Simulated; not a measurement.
BAs (F-43m), a vibration from a frozen displacement

The calculation used an electronic-structure code, DFT r2SCAN, scalar-relativistic, plane waves, PAW. Cutoff 500 eV, Γ-centred 6×6×6 k-points, Gaussian smearing of 0.05 eV. No spin polarisation. Energies are free energies at this smearing, counted from the undisturbed cell; pressure is positive in compression.

Reference structure (relaxed at this level):

```
B As
1.0
     4.78383    0.00000    0.00000
     0.00000   -4.78383    0.00000
     0.00000    0.00000   -4.78383
B As
4 4
Direct
  0.00000 0.00000 0.00000
  0.50000 0.50000 0.00000
  0.50000 0.00000 0.50000
  0.00000 0.50000 0.50000
  0.75000 0.75000 0.75000
  0.25000 0.25000 0.75000
  0.25000 0.75000 0.25000
  0.75000 0.25000 0.25000
```

Atom 5 (As) is moved by x along the Cartesian unit vector (0.000, 1.000, 0.000); the cell and all other atoms stay fixed. The cell's volume is 109.48 Å³; the moved atoms weigh 74.922 u together and the others 268.005 u. Some rows repeat others by symmetry and weren't run.

```
  x (Å)  ΔE (meV/cell) total force on the moved atoms along the move (eV/Å) pressure (GPa)
-0.1000         101.17                                                2.0175          0.2146
-0.0900          82.00                                                1.8178          0.1748
-0.0800          64.82                                                1.6175          0.1392
-0.0700          49.65                                                1.4165          0.1077
-0.0600          36.49                                                1.2151          0.0804
-0.0400          16.23                                                0.8110          0.0383
-0.0200           4.06                                                0.4058          0.0131
 0.0000           0.00                                                0.0000          0.0047
 0.0200           4.06                                               -0.4058          0.0131
 0.0400          16.23                                               -0.8110          0.0383
 0.0600          36.49                                               -1.2151          0.0804
 0.0700          49.65                                               -1.4165          0.1077
 0.0800          64.82                                               -1.6175          0.1392
 0.0900          82.00                                               -1.8178          0.1748
 0.1000         101.17                                               -2.0175          0.2146
```

Task: What frequency belongs to this motion?

Result: The force constant is k = −dF/dx = 20.290 eV/Å², from the parabola through x = -0.0200, 0 and 0.0200. In every cell the moved atoms swing against the rest, so the mass is μ = m₁m₂/(m₁ + m₂) = 58.553 u, and ν̃ = 521.5 cm⁻¹ × √(|k|/μ) = 307 cm⁻¹. The pattern needn't be a normal mode: ν̃² is then a weighted mean of the squared nonzero frequencies at the zone centre of this cell, taken without macroscopic field, so it lies between the lowest and the highest of them.

Task: How far does the harmonic law reach?

Result: At x = -0.100 Å, kx²/2 = 101.45 meV against the computed 101.17 meV (-0.3 %): the well is still close to harmonic there.

Task: The pressure changes with x². What does that say about the frequency under compression?

Result: With E = k(V)x²/2, k ∝ V^(−2γ) and x scaling with the cell as V^(1/3), P − P0 = −∂E/∂V = (2γ − 2/3) ΔE/V. At x = 0.0400 Å, V(P − P0) = 109.48 × 0.03363 / 160.2 eV = 22.98 meV and ΔE = 16.23 meV, so γ = 1/3 + V(P − P0)/(2ΔE) = 1.04. This is the Grüneisen parameter of the motion under uniform scaling of the cell: shrinking the cell evenly by 1 % in volume raises the frequency by about 1.04 %.

The arsenic atom sits in a stiff, almost harmonic well, as expected for a site held by four directional sp³ bonds of low polarity. The equal energies at opposite displacements are no sign of harmonicity: a twofold axis of the site reverses this motion, so two bonds shorten as two lengthen and the cubic term vanishes. What remains is a weak softening, with the force falling slightly below linear growth at the largest amplitudes.

The 307 cm⁻¹ shouldn't be read as the Raman frequency of BAs, which lies much higher because the light boron sublattice carries most of that motion. Moving a single heavy arsenic atom instead draws largely on zone-boundary acoustic vibrations folded into the cubic cell, with a smaller optical share.

The positive Grüneisen parameter suggests that bond stiffening under compression dominates this mixture. It doesn't exclude a weak or even negative response of individual transverse acoustic modes, which is common in tetrahedral semiconductors, since the stiffer modes weigh more in the average.

Run times: 8 of the runs behind this (r2SCAN single point; inputs of 8 atoms) took 20 s to 1.7 min of wall time each (median 65 s), on one thread of Intel Xeon at 2.5 GHz (Skylake/Cascade Lake). Launch command: `dft run input.yaml --threads 1 --pin off --max-ram 2560MiB --backend cpu --events-out ev --progress --plain --runs-dir out`. The hosts were shared, and the program was a development build.
